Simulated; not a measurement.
Settings and field gradients in KBiF₆

Cell: a COD entry, its atoms then relaxed with PBE in this cell.

```cif
data_KBiF6
_symmetry_space_group_name_H-M 'Ia-3'
_symmetry_Int_Tables_number 206
_cell_length_a 10.3400
_cell_length_b 10.3400
_cell_length_c 10.3400
_cell_angle_alpha 90.000
_cell_angle_beta 90.000
_cell_angle_gamma 90.000
loop_
_atom_site_label
_atom_site_type_symbol
_atom_site_symmetry_multiplicity
_atom_site_Wyckoff_symbol
_atom_site_fract_x
_atom_site_fract_y
_atom_site_fract_z
K K 8 b 0.2500 0.2500 0.2500
Bi Bi 8 a 0.0000 0.0000 0.0000
F F 48 e 0.1113 0.1502 0.9409
```

One atom of each set is listed; the run and its k-mesh use a cell of 32 atoms with edges of 8.95, 8.95, 8.95 Å.

Reference run. Computed with an electronic-structure code: DFT, PBE, plane waves and PAW, scalar-relativistic, 420 eV cutoff, Γ-centred 4×4×4 k-points, Fermi–Dirac smearing 0.02 eV.

It gives V_zz (10²¹ V/m²) F 18.35 (η 0.04), Bi -4.20 (η 0.00), K 2.30 (η 0.00). Each of these runs changes the input as listed (caps on SCF iterations aside):

A. accuracy: not typed → high
B. scf.mixing.preconditioner: not typed → none; basis.ecutwfc: not typed → 600 eV; basis.xc_grid: not typed → 3

**Question.** Which of these changes matter for the gradients?

**Answer.** 

| run | F V_zz (η) | Bi V_zz (η) | K V_zz (η) | largest change of a gradient tensor, all atoms | note |
| --- | --- | --- | --- | --- | --- |
| A | 18.35 (0.04) | -4.20 (0.00) | 2.30 (0.00) | 0.00 | converged |
| B | 18.41 (0.04) | -4.20 (0.00) | 2.30 (0.00) | 0.06 | converged |

Run B moves them most, on F (V_zz from 18.35 to 18.41).

Run B changes basis.ecutwfc, basis.xc_grid together, so the table can't tell their shares apart.

On the reference run: Spin–orbit coupling is left out, which by the program's warning shifts gradients at and beside heavy atoms such as Bi by some per cent, and by up to a factor of two. The database positions were far from equilibrium, so the relaxed structure may not be the compound's real one.

Time and hardware: 3 timed runs behind this (inputs of 32 atoms) took 1.9 to 5.3 min of wall time each, on one thread of Arm Neoverse V2. Launch command: `dft run input.yaml --threads 1 --pin off --max-ram 3072MiB --backend cpu --events-out ev --progress --plain --runs-dir out`. The hosts were shared, so the times are rough. The program was a development build.
